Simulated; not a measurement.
**TlF: what symmetry allows forces and stress to be**

```yaml
crystal:
  lattice:
    - [0.00000, 2.75352, 2.94324]
    - [2.57485, 0.00000, 2.94324]
    - [2.57485, 2.75352, 0.00000]
  atoms:
    - { symbol: Tl, position: [0.04112, 0.04112, 0.95888] }
    - { symbol: F, position: [0.45888, 0.45888, 0.54112] }
```

Level of theory: DFT PBEsol, scalar-relativistic, plane waves, PAW.

Cutoff 420 eV; k points 8×8×8 on the computed 2-atom cell (Γ-centred); Gaussian smearing, width 0.02 eV; no spin polarisation.

This distorted cell has space group Fmm2, with 4 operations.

Problem. Without a calculation: in which directions can each atom feel a force?

Solution. A force must be left unchanged by every operation that keeps its atom in place, so it lies in the space that those operations leave fixed. Atoms that the group maps onto each other feel forces of one size.
```csv
atom,site symmetry,operations at the site,equivalent to atom,allowed force (Cartesian)
Tl1,mm2,4,1,"along (0.00, 0.00, 1.00)"
F2,mm2,4,2,"along (0.00, 0.00, 1.00)"
```

That leaves 2 independent force components of 6, tied by 1 condition that the forces sum to zero, so 1 remains. A relaxation in this cell that keeps the symmetry moves the atoms in these directions alone.

Problem. And the stress tensor?

Solution. It must be invariant under the point group, which leaves 3 independent components: yz, xz, xy vanish.

Problem. Do the computed values obey this?

Solution. Yes. Forces (eV/Å):
```
Tl1  0.000  0.000 -0.178
F2   0.000  0.000  0.178
```

Stress (GPa, compression positive, xx yy zz yz xz xy): 4.48 0.90 2.48 0.00 0.00 0.00. The program imposes the same operations on density, forces and stress, so this confirms the analysis and is no independent test of the calculation.

Spin–orbit coupling is left out, which can shift energies with elements as heavy as these.

The PBEsol single point behind this (2 atoms in its input) took 5.7 s of wall time on one thread (processor not recorded). The program was a development build.
